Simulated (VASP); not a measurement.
TaSeS under changes of volume

One of the cells (22.213 Å³/atom); the others are scaled copies at fixed shape and fractional positions:

```xyz
3
Lattice="3.4561 0.0000 0.0000 -1.7280 2.9930 0.0000 0.0000 0.0000 6.4423" Properties=species:S:1:pos:R:3 pbc="T T T"
Ta    0.0000    0.0000    0.0683
Se    1.7280    0.9977    4.7925
S     0.0000    1.9954    1.5816
```

The cell comes from a database or a generator and needn't be the stable form of this composition.

```yaml
Program: VASP 6.6.1
Functional: PBE
Potentials_or_basis: VASP PAW PBE potentials, release 64 (Ta_pv, Se, S)
Cutoff: 520 eV
k_mesh: 9 × 9 × 4
Occupations: fermi-dirac, width 0.05 eV
Spin: no spin polarisation
```

| volume (Å³/atom) | energy over the lowest point (meV/atom) | pressure (GPa) | largest force (eV/Å) |
| --- | --- | --- | --- |
| 20.471 | 25.79 | 7.6 | 0.830 |
| 20.907 | 9.17 | 4.7 | 0.482 |
| 21.342 | 0.00 | 2.1 | 0.160 |
| 22.213 | 1.15 | -2.4 | 0.435 |
| 22.649 | ? | ? | ? |
| 23.085 | 24.14 | -6.0 | 0.920 |

Task: What does the run at 22.649 Å³/atom give?

Result: Energy over the lowest point 10.19 meV/atom; pressure -4.3 GPa; largest force 0.687 eV/Å.

Worked out: A Birch-Murnaghan fit of order 3 (a polynomial in V^(-2/3)) to the other rows has its minimum at 21.73 Å³/atom with B0 = V·E''(V) = 112 GPa and B' = 4.2 at fixed shape and positions, which overstates the stiffness. It gives 10.19 meV/atom at 22.649 Å³/atom, against the run's 10.19, and -dE/dV = -4.3 GPa, against -4.3.

Energies are extrapolated to zero smearing.

Caveats: this functional lacks dispersion, which binds the layers, so the pressure and a relaxed spacing across them are unreliable.

Timing: 6 timed runs behind this (PBE equation of state; inputs of 3 atoms) took 40 to 63 s of wall time each (median 50 s), on one MPI rank of Intel Xeon Platinum 8488C (Sapphire Rapids). Launch command: `mpirun -np 1 vasp_std > vasp.out`. The hosts were shared with other jobs, which can slow a run.
